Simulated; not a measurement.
The elements of this relaxed trial crystal are hidden behind letters.

```
lattice vectors (Å)
   2.0529   -2.1764    0.0000
   2.0529    2.1764    0.0000
   0.0000    0.0000    5.8471
fractional positions
X 0.5000 0.5000 0.0000
Z 0.5000 0.5000 0.5000
```

Computed with DFT PBE, scalar-relativistic, plane waves, PAW. Cutoff 420 eV, Γ-centred 18×18×10 mesh (2-atom cell), Gaussian smearing of 0.10 eV, no spin polarisation.

| Item | Value |
| --- | --- |
| Space group | Cmmm (No. 65) |
| Conventional cell | a = 4.106 Å, b = 4.353 Å, c = 5.847 Å |
| Volume per atom | 26.12 Å³ |
| Density | 6.09 g/cm³ |
| Formation energy | +0.14 eV/atom |
| Gap on the 18×18×10 mesh of the 2-atom cell | 0 eV (a metal) |

Energies are uncorrected and count from the elements' standard states at the same level.

Question: X is a p-block element of period 4 and Z is a p-block element of period 5. Which elements are they?

Answer: X = Ga, Z = Sb, so the formula is GaSb. Density times volume gives a mean mass of 6.09 × 26.12/1.6605 = 95.8 u per atom, and this set has 95.7 u. Ga is surrounded by 2 Sb at 2.92 Å and 4 Ga at 2.99 Å; around Sb lie 2 Ga at 2.92 Å and 4 Sb at 2.99 Å. Other sets within the hints have nearly the same mass, so mass alone doesn't settle it; this one was computed.

Spin–orbit coupling, which can matter for Sb, is left out. Symmetry constrained the relaxation, so the result can be a saddle point. Another cell of GaSb relaxed alike, in F-43m (a cell as deposited in COD), lies 0.31 eV/atom lower, so this cell isn't the stable form at this level.

Wall-clock times with 2 atoms in the input, where recorded: PBE single point, 3.6 s; PBE cell relaxation (3 runs), 43 s to 3 min each. They ran on one thread of Intel Xeon at 2.7 GHz. Launch command: `dft run input.yaml --threads 1 --pin off --max-ram 2560MiB --backend cpu --events-out ev --progress --plain --runs-dir out`. This isn't a like-for-like benchmark. The hosts were shared with other jobs. The program was a development build.
